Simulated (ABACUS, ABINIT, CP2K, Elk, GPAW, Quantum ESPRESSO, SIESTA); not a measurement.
## The equilibrium volume of AlRu

It takes space group Pm-3m (No. 221, cubic). Conventional cell: a = 2.992 Å, b = 2.992 Å, c = 2.992 Å, α = 90.00°, β = 90.00°, γ = 90.00°. Ru (site symmetry m-3m) has 8 Al at 2.59 Å as nearest neighbours. Al (site symmetry m-3m) is surrounded by 8 Ru at 2.59 Å.

```csv
rung,level,program and potentials,cutoff (eV),k mesh,smearing,task,core time,chip,equilibrium volume (Å³/atom),notes
GGA,PBEsol,"ABINIT, PseudoDojo NC SR PBEsol v0.4.1 standard",1143,7 × 7 × 7,fermi-dirac 0.05,relaxation of cell and atoms,-,Arm Neoverse V2,13.19,-
GGA,PBEsol,"GPAW, PAW data sets generated for this functional",600,9 × 9 × 9,fermi-dirac 0.05,equation of state,-,Arm Neoverse V2,13.24,-
LDA,LDA,"Quantum ESPRESSO, GBRV 1.5 LDA",612,9 × 9 × 9,fermi-dirac 0.05,equation of state,76 s,Arm Neoverse V1,12.90,-
GGA,PBEsol,"Quantum ESPRESSO, GBRV 1.5 PBEsol",612,9 × 9 × 9,fermi-dirac 0.05,equation of state,79 s,Arm Neoverse V1,13.17,-
GGA,PBE,"ABACUS, PseudoDojo NC SR 0.4.1 PBE standard, plane waves",1143,9 × 9 × 9,fermi-dirac 0.05,equation of state,-,Intel Xeon 6975P-C Granite Rapids,13.55,-
LDA,LDA,"Elk, all-electron APW+lo, large basis",-,9 × 9 × 9,fermi-dirac 0.05,equation of state,-,Arm Neoverse V1,12.89,-
GGA,PBEsol,"CP2K, POTENTIAL_UZH Ru GTH-PBE-q16, Al GTH-PBE-q3; TZVP-MOLOPT-PBE-GTH basis",-,9 × 9 × 9,fermi-dirac 0.05,equation of state,-,Arm Neoverse V1,13.36,atomic basis; potentials made for PBE
meta-GGA,r2SCAN,"CP2K, POTENTIAL_UZH Ru GTH-SCAN-q16, Al GTH-SCAN-q3; TZVP-MOLOPT-SCAN-GTH basis",-,9 × 9 × 9,fermi-dirac 0.05,equation of state,-,Arm Neoverse V2,13.60,atomic basis
GGA,PBEsol,"SIESTA, files PseudoDojo sr-pbesol-0.4.1-standard, DZP (energy shift 0.003 Ry; two zetas on semicore shells)",-,9 × 9 × 9,fermi-dirac 0.05,equation of state,-,Arm Neoverse N1,13.28,atomic basis
```

Times are single runs on shared hosts, so they are rough; meshes, cutoffs and the tasks' sizes weigh on the time. All rows: no spin polarisation. Smearing widths are in eV. For a metal such meshes aren't converged. Meshes differ between rows, which moves values too. Meshes are those of the run's cell of 2 atoms unless a note names another. Relaxations start from the cell shown or near it and stop with a little pressure left. Runs on faulty files, with rough fits or with known faults for this quantity aren't shown. No row holds spin-orbit coupling.

By rung: LDA 12.89 to 12.90; GGA 13.17 to 13.55; GGA in atomic bases 13.28 to 13.36; meta-GGA in atomic bases 13.60 (Å³/atom).

Quantum ESPRESSO was version 7.5.
